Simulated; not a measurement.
Runs of the program on SnO. It takes space group P4/nmm (No. 129, tetragonal). The conventional cell has a = 3.814 Å, b = 3.814 Å, c = 4.887 Å, α = 90.00°, β = 90.00°, γ = 90.00°. Around Sn (site symmetry 4mm) lie 4 O at 2.23 Å. O (site symmetry -4m2) is surrounded by 4 Sn at 2.23 Å. The cell is a database's computed one.

| level | gap on the mesh (eV) | pressure (GPa) | largest force (eV/Å) |
| --- | --- | --- | --- |
| PBEsol | 0.36 | -0.6 | 0.07 |
| PBE | 0.37 | 3.6 | 0.37 |
| r2SCAN | 0.50 | -0.4 | 0.13 |
| LDA | (b) | (a) | 0.24 |

Alike in all rows: task band structure; potentials or basis all-electron LAPW, scalar-relativistic; no spin polarisation; cell as given; k mesh 7 × 7 × 6; cutoff (eV) 318; smearing fermi-dirac 0.05 eV; basis error allowed 0.002 eV/atom.

Fill in the values left out.

(a) -3.3; (b) 0.46.

Caveats: spin-orbit coupling is left out, which moves the levels of the heavy elements; the mesh misses the band edges, which the band path finds closer together.

A k mesh can miss the band edges, and the runs leave out spin-orbit coupling on Sn.

Wall time of the runs with 4 atoms in the input: PBEsol band structure, 26 s; LDA band structure, 28 s; PBE band structure, 28 s; r2SCAN band structure, 32 s. They ran on 2 threads of Arm Neoverse V2. This isn't a like-for-like benchmark. The hosts were shared, and the program was a development build.
